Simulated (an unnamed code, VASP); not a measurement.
## NiO, level by level in two programs

```
Ni O
1.0
     0.00000    2.04332    2.04332
     2.04332    0.00000    2.04332
     2.04332    2.04332    0.00000
Ni O
1 1
Direct
  0.00000 0.00000 0.00000
  0.50000 0.50000 0.50000
```

Single points on this cell with VASP 6.6.1 and the unnamed code. Each row is one pair of runs. Alike in all rows: spin: collinear, typed start; k mesh: 11 × 11 × 11; smearing: fermi-dirac, width 0.05 eV; VASP's potentials, cutoff: VASP PAW PBE potentials, release 64 (Ni, O), 520 eV; the unnamed code's potentials, cutoff: unnamed-code PAW, 420 eV.

```tsv
level	gap on the k mesh at the Fermi level (eV), VASP	gap on the k mesh at the Fermi level (eV), the unnamed code	pressure (GPa), VASP	pressure (GPa), the unnamed code	net moment per atom (μB), VASP	net moment per atom (μB), the unnamed code
PBEsol+D4	none	none	0.8	2.8	0.41	0.61
revPBE	none	none	24.3	24.5	0.78	0.79
revPBE+D4	none	none	16.2	16.4	0.78	0.79
revPBE+D3(BJ)	?	none	?	18.5	?	0.79
```

Fill in what VASP gave in row 4.

gap on the k mesh at the Fermi level (eV): none; pressure (GPa): 18.3; net moment per atom (μB): 0.78.

A gap of «none» marks a metal or a gap that the smearing closes.

In some rows the two programs ended in different magnetic states.

Caveats: a cell with one magnetic atom can't hold antiferromagnetic order, which such compounds often take; semilocal functionals often make such compounds metallic where correlation or magnetic order opens a gap, which also shifts bond lengths; pairwise dispersion overbinds metals, which lowers pressure and volume (some rows); the PAW data sets were made with another functional, which shifts forces and pressure a little (VASP); so large a pressure means that the cell lies far from this level's equilibrium, or that cutoff or potentials fall short (VASP); the potentials were made for another functional, which shifts forces and pressure (VASP); the pressure holds a Pulay correction of +0.8 GPa for the finite cutoff (unnamed code).

Wall times: revPBE+D4 single point in the unnamed code, 2.3 s on 2 threads; revPBE+D3(BJ) single point in the unnamed code, 2.5 s on 2 threads; PBEsol+D4 single point in the unnamed code, 7.9 s on 2 threads. Between them, the runs used 1 to 2 threads of various Arm Neoverse and Intel Xeon processors. Each time covers all that its run computed. The hosts were shared, so the times are rough. The unnamed code was a development build.
